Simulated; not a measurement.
# TePd (P6_3/mmc): single point with PBE

Aim: the single point of TePd with PBE.

Everything below comes from runs of the program. Logs are shortened: lines on timing, memory, paths and dates and some standing lists are left out, and cuts for length are marked.

## Step 1: The structure

It takes space group P6_3/mmc (No. 194, hexagonal). The conventional cell has a = 4.152 Å, b = 4.152 Å, c = 5.672 Å, α = 90.00°, β = 90.00°, γ = 120.00°. Te (site symmetry -6m2) is surrounded by 6 Pd at 2.79 Å. Around Pd (site symmetry -3m) lie 6 Te at 2.79 Å and 2 Pd at 2.84 Å.

## Step 2: Single point, PBE

File input.yaml:

```yaml
crystal:
  lattice:
    - [4.1521, 0.0, 0.0]
    - [-2.07605, 3.5958240791, 0.0]
    - [0.0, 0.0, 5.6719]
  atoms:
    - { symbol: Te, position: [0.6666666667, 0.3333333333, 0.75] }
    - { symbol: Te, position: [0.3333333333, 0.6666666667, 0.25] }
    - { symbol: Pd, position: [0.0, 0.0, 0.5] }
    - { symbol: Pd, position: [0.0, 0.0, 0.0] }
hamiltonian:
  xc: pbe
  pseudopotentials: { kind: paw }
kpoints:
  mp_grid: { grid: [7, 7, 5] }
scf:
  occupations: { method: gaussian, width: 0.1 }
output:
  forces: true
  stress: true
  eigenvalues: true
  write_density: true
  write_potential: true
  elf: true
  volumetric_format: npy
```

Potentials or basis: built-in PAW.

The run is started by

```console
> dft run input.yaml --threads 2 --pin off --max-ram 5632MiB --backend cpu --events-out ev --progress --plain --runs-dir out
```

Standard output:

```text
Warning: RAYON_NUM_THREADS=2 ignored (pool sized by the plan → 2); use --threads N
Engine: dft, x86_64-unknown-linux-gnu
Pseudopotentials: kind: paw
Pseudopotential: Te, paw, valence charge 16, recommended cutoff 420 eV (normal), Te.paw
Pseudopotential: Pd, paw, valence charge 18, recommended cutoff 420 eV (normal), Pd.paw
Functional definition: PBE
  parameter kappa = 0.804
  parameter beta = 0.06672455060314922
  exchange = pbe_x(kappa = kappa, mu = beta*pi^2/3)
  correlation = pbe_c(beta = beta)
Crystal: 4 atoms, lattice volume = 84.683 Å³
Basis set: ecut = 420 eV, 1645 PW (Γ), exchange–correlation on 60×60×80 points (8 copies of the dense FFT grid, shifted against one another)
Bands: 41, of which v1, the nominal top of the filled ones, is band 34 counted from 1 (33 counted from 0)
Symmetry: 24 space group operations
Space group: P63/mmc (ITA 194), of the structure as read, at distance tolerance 4.4e-5 Å
k-points: 24 of 245
Non-local potential: Te, projectors of the file, l = 0: 2, l = 1: 2, l = 2: 2, l = 3: 2
Non-local potential: Pd, projectors of the file, l = 0: 2, l = 1: 2, l = 2: 2, l = 3: 1
PAW form: soft (Blöchl's): semilocal exchange-correlation on the pseudo side does not see the compensation charge
PAW one-centre angular grid: Te, 590 points (default); XC on 64 Gauss nodes
PAW one-centre angular grid: Pd, 590 points (default); XC on 64 Gauss nodes
Initial density: superposition of atomic densities (neutral atoms: chi_scale 0, normalization atom), corrected by the library's trained network
Initial wavefunctions: pseudopotential atomic-orbital guess
Functional: x = pbe(κ = 0.804, μ = 0.2195149727645171), c = pbe(β = 0.06672455060314922)
SCF iter   1: F=—  HF=-27906.973432 eV  |F-HF|=—  |Δ(HF+E_count)|=         —  Δρ=2.50e-3  dr2=4.68e-3  ethr=1.77e-3  ⟨swp⟩=6.5  Hψ=3944  notcnv=0  defer=11
preconditioner: auto → LDOS  [insulator: Δε(μ)=0.161 eV  Ē_g=8.703 eV  σ=0.100 eV  W_gap=0.74  n_scr=22 (ndim 8)  ℏωp=22.8 eV  f_vac=0.021  D(μ)=2.05/eV (n_scr^D=20)  ε∞_Penn≈7.9  β→1.0]
SCF iter   2: F=—  HF=-27906.974300 eV  |F-HF|=—  |Δ(HF+E_count)|=   8.69e-4  Δρ=1.13e-3  dr2=8.45e-4  ethr=6.89e-6  ⟨swp⟩=2.2  Hψ=1928  notcnv=0  defer=12
SCF iter   3: F=—  HF=-27906.974134 eV  |F-HF|=—  |Δ(HF+E_count)|=   1.66e-4  Δρ=3.70e-4  dr2=1.03e-4  ethr=1.24e-6  ⟨swp⟩=2.0  Hψ=1715  notcnv=0  defer=12
SCF iter   4: F=—  HF=-27906.974110 eV  |F-HF|=—  |Δ(HF+E_count)|=   2.39e-5  Δρ=6.15e-5  dr2=2.79e-6  ethr=1.51e-7  ⟨swp⟩=2.0  Hψ=1281  notcnv=0  defer=12
SCF iter   5: F=—  HF=-27906.974117 eV  |F-HF|=—  |Δ(HF+E_count)|=   6.31e-6  Δρ=7.57e-6  dr2=4.79e-8  ethr=4.10e-9  ⟨swp⟩=2.1  Hψ=1613  notcnv=0  defer=12
SCF iter   6: F=-27906.974117 eV  HF=-27906.974117 eV  |F-HF|=6.33e-10  |Δ(HF+E_count)|=   2.64e-8  Δρ=1.28e-6  dr2=1.56e-9  ethr=7.05e-11  ⟨swp⟩=11.4  Hψ=7331  notcnv=0
SCF 1 converged in 6 iterations: F = -27906.974117 eV  dr2 = 1.56e-9
SCF converged after 6 iterations
Free energy (F): -27906.974117 eV
Harris-Foulkes:  -27906.974117 eV  (|F-HF|=6.33e-10)
Internal energy: -27906.963658 eV  (E = F + TS)
E sigma→0 (E₀):  -27906.968887 eV
Entropy (-TS):   -0.010458 eV (-2.615 meV/atom)
Fermi energy:    15.028163 eV
--- Per-component energies (eV) ---
  E_band       = -818.875622
  E_kinetic    = 1393.892119
  E_local      = -6527.827724  (includes V_loc(G=0)·N_el)
  E_nonlocal   = -184.661545
  E_hartree    = 3277.847085
  E_xc         = -587.788440
  E_vxc        = -634.146304  (∫ρ·V_xc dr)
  E_paw        = -16827.299012  (= ΣΔE_a)
  E_vpaw       = -1421.826878  (= ΣTr[D̂ρ^β])
  E_aug_tail   = 0.000066  (compensation charges beyond the density's cutoff)
  E_ewald      = -8451.126206
  E_smearing   = -0.010458  (= −TS)
  E_closure    = 0.000000  (closes the sum)
  Σ components = -27906.974117   (vs F -27906.974117, Δ=0.00e0)
--- Forces (eV/Å), atoms counted from 1 ---
  atom   1  Te    -0.00000000    -0.00000000     0.00000000
  atom   2  Te     0.00000000     0.00000000    -0.00000000
  atom   3  Pd     0.00000000    -0.00000000     0.00000000
  atom   4  Pd     0.00000000     0.00000000     0.00000000
  max |Σ_I F_I| component: 2.10e-29 eV/Å
--- Stress (GPa, compression-positive) ---
        4.780610       0.000000      -0.000000
        0.000000       4.780610      -0.000000
       -0.000000      -0.000000       4.423772
  P = ⅓ Tr σ = 4.6617 GPa (46.617 kbar)
--- Band table (eV; the first three rows and the last of 24) ---
  k-point 0: bands = ["-69.6915", "-69.6792", "-35.5078", "-35.4622", "-35.4622", "-35.4466", "-35.4466", "-35.3464", "-22.5975", "-22.5975", "-22.5956", "-22.5956", "-22.5920", "-22.5920", "-22.5821", "-22.5817", "-22.5805", "-22.5805", "1.4934", "3.8716", "8.4572", "9.5293", "9.5293", "10.4761", "11.2885", "11.2885", "11.7456", "11.7456", "12.7842", "12.7842", "13.8841", "13.8841", "14.6827", "15.4665", "16.7561", "16.7561", "17.3545", "18.3472", "20.2104", "20.2104", "23.1146"]
  k-point 1: bands = ["-69.6903", "-69.6803", "-35.4925", "-35.4607", "-35.4607", "-35.4481", "-35.4481", "-35.3619", "-22.5975", "-22.5975", "-22.5961", "-22.5961", "-22.5905", "-22.5905", "-22.5820", "-22.5817", "-22.5815", "-22.5815", "1.6476", "3.5012", "9.0116", "9.6686", "9.6686", "10.6416", "11.3893", "11.3893", "11.3898", "11.3898", "12.4809", "12.4809", "14.1708", "14.4746", "14.4746", "14.5801", "16.6182", "16.6182", "17.8709", "19.0842", "20.2935", "20.2935", "22.3208"]
  k-point 2: bands = ["-69.6872", "-69.6834", "-35.4568", "-35.4568", "-35.4524", "-35.4520", "-35.4520", "-35.4025", "-22.5972", "-22.5972", "-22.5968", "-22.5968", "-22.5875", "-22.5875", "-22.5841", "-22.5841", "-22.5819", "-22.5818", "2.0932", "2.7677", "10.0733", "10.0733", "10.1808", "10.6942", "10.6942", "10.8712", "11.6705", "11.6705", "12.0628", "12.0628", "13.3266", "13.3349", "15.4074", "15.4074", "16.1729", "16.1729", "18.9452", "19.7533", "20.6074", "20.6074", "21.2805"]
  k-point 23: bands = ["-69.6872", "-69.6834", "-35.4583", "-35.4578", "-35.4534", "-35.4530", "-35.4522", "-35.4024", "-22.5961", "-22.5958", "-22.5953", "-22.5946", "-22.5888", "-22.5883", "-22.5877", "-22.5844", "-22.5787", "-22.5787", "3.1696", "3.2598", "9.0379", "9.1927", "9.7298", "10.2631", "10.6269", "10.9123", "11.6716", "11.9898", "12.0497", "12.2766", "12.5033", "12.6518", "13.0184", "13.3191", "16.3447", "16.9496", "19.9255", "20.0430", "20.8622", "21.2065", "22.5737"]
```

It took 1.4 s on 2 threads of Intel Xeon 6975P-C (Granite Rapids), shared host; peak memory 0.43 GiB.

Results:

```
Free energy            : -27906.9741 eV
Pressure               : 4.7 GPa
Band gap on the k mesh : none (metal or under the smearing width)
```

Spin-orbit coupling is left out, which matters for the levels of Te.
